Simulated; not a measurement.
The system is NaMgF3.

```
Mg Na F
1.0
     3.95084    0.00000    0.00000
     0.00000    3.95084    0.00000
     0.00000    0.00000    3.95084
Mg Na F
1 1 3
Direct
  0.50000 0.50000 0.50000
  0.00000 0.00000 0.00000
  0.00000 0.50000 0.50000
  0.50000 0.00000 0.50000
  0.50000 0.50000 0.00000
```

The cell comes from a database or a generator and needn't be the stable form of this composition.

- Program: an electronic-structure code
- Task: relaxation of cell and atoms
- Functional: LDA
- Potentials or basis: built-in PAW
- Cutoff: 420 eV (not typed: the program's choice for these potentials)
- k mesh: 7 × 7 × 7
- Occupations: fermi-dirac, width 0.05 eV
- Spin: no spin polarisation

At the start: volume 12.33 Å³/atom.

Task: How do energy, volume and symmetry change on relaxing?

Result: It ends after 7 steps and the volume is 11.24 Å³/atom (-8.9 %); space group Pm-3m (No. 221, to 0.05 Å).

The path:
```csv
step,energy change (eV),largest force (eV/Å),volume (Å³)
1,0.0000,0.0000,61.67
2,-0.0825,0.0000,59.50
3,-0.1369,0.0000,56.27
4,-0.1357,0.0000,56.58
5,-0.1195,0.0000,56.58
6,-0.1221,0.0000,56.21
7,-0.1205,0.0000,56.21
```

Final structure:
```xyz
5
Lattice="3.8306 0.0000 0.0000 0.0000 3.8306 0.0000 0.0000 0.0000 3.8306" Properties=species:S:1:pos:R:3 pbc="T T T"
Mg    1.9153    1.9153    1.9153
Na    0.0000    0.0000    0.0000
F     0.0000    1.9153    1.9153
F     1.9153    0.0000    1.9153
F     1.9153    1.9153    0.0000
```

Caveat: the plane-wave basis is chosen anew once the cell has moved, so the energies of steps on either side of that aren't comparable; the pressure holds a Pulay correction of +0.9 GPa for the finite cutoff; the PAW data sets come from PBE, with cores solved anew for the run's functional, which leaves a small shift of forces and pressure.

Timing: the LDA cell relaxation behind this (5 atoms in its input) took 7.1 s of wall time on 2 threads of AMD EPYC 7R43 (Zen 3), with a peak memory of 0.38 GiB. The command was `dft run input.yaml --threads 2 --pin off --max-ram 5632MiB --backend cpu --events-out ev --progress --plain --runs-dir out`. The host was shared, so the time is rough. The program was a development build.
